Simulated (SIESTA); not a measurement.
ZrSeS in SIESTA: the effect of functional

Slab: ZrSeS, a slab with vacuum.

```
Se Zr S
1.0
     3.75002    0.00000    0.00000
    -1.87501    3.24762    0.00000
     0.00000    0.00000   24.23211
Se Zr S
2 2 2
Direct
  0.33333 0.66667 0.30951
  0.33333 0.66667 0.56680
  0.66667 0.33333 0.37618
  0.66667 0.33333 0.63348
  0.00000 0.00000 0.43320
  0.00000 0.00000 0.69049
```

Alike in all runs:

```yaml
Program: SIESTA 5.4.2
Task: single point
Basis: DZP (energy shift 0.003 Ry; two zetas on semicore shells)
Grid_cutoff: 800 Ry
Energy_shift: 0.003 Ry
k_mesh: 8 × 8 × 1
Occupations: fermi-dirac, width 0.05 eV
Spin: no spin polarisation
```

```tsv
functional	potentials or basis	gap on the mesh (eV)	largest force (eV/Å)
LDA	PseudoDojo 0.4 standard (LDA files)	0.47	0.28
PBEsol	PseudoDojo 0.4 standard (PBEsol files)	0.52	0.29
AM05	PseudoDojo 0.4 standard (PBEsol files)	0.54	0.28
WC	PseudoDojo 0.4 standard (PBEsol files)	0.52	0.30
PBE	PseudoDojo 0.4 standard (PBE files)	0.57	0.53
PW91	PseudoDojo 0.4 standard (PBE files)	?	?
revPBE	PseudoDojo 0.4 standard (PBE files)	0.62	0.66
RPBE	PseudoDojo 0.4 standard (PBE files)	0.62	0.72
BLYP	PseudoDojo 0.4 standard (PBE files)	0.54	0.70
```

Task: What does the run with functional PW91 give?

Result: gap on the mesh 0.55 eV; largest force 0.48 eV/Å.

Caveats: the basis of atomic orbitals isn't converged, which shifts pressures, moduli and gaps; the potentials were made for another functional, which shifts forces and pressure (some runs).

A k mesh can miss the band edges.

Cost: 9 timed runs behind this (inputs of 6 atoms) took 3.8 to 4.2 min of wall time each (median 4.1 min), on one thread of Arm Neoverse N1. Of these: LDA single point, 3.8 min; PBEsol single point, 4.1 min; PBE single point, 4.1 min; AM05 single point, 4.1 min; PW91 single point, 4.2 min; BLYP single point, 4.2 min. Launch command of the longest: `siesta ZrSeS.fdf > ZrSeS.out 2>&1`. This isn't a like-for-like benchmark. The hosts were shared with other jobs.
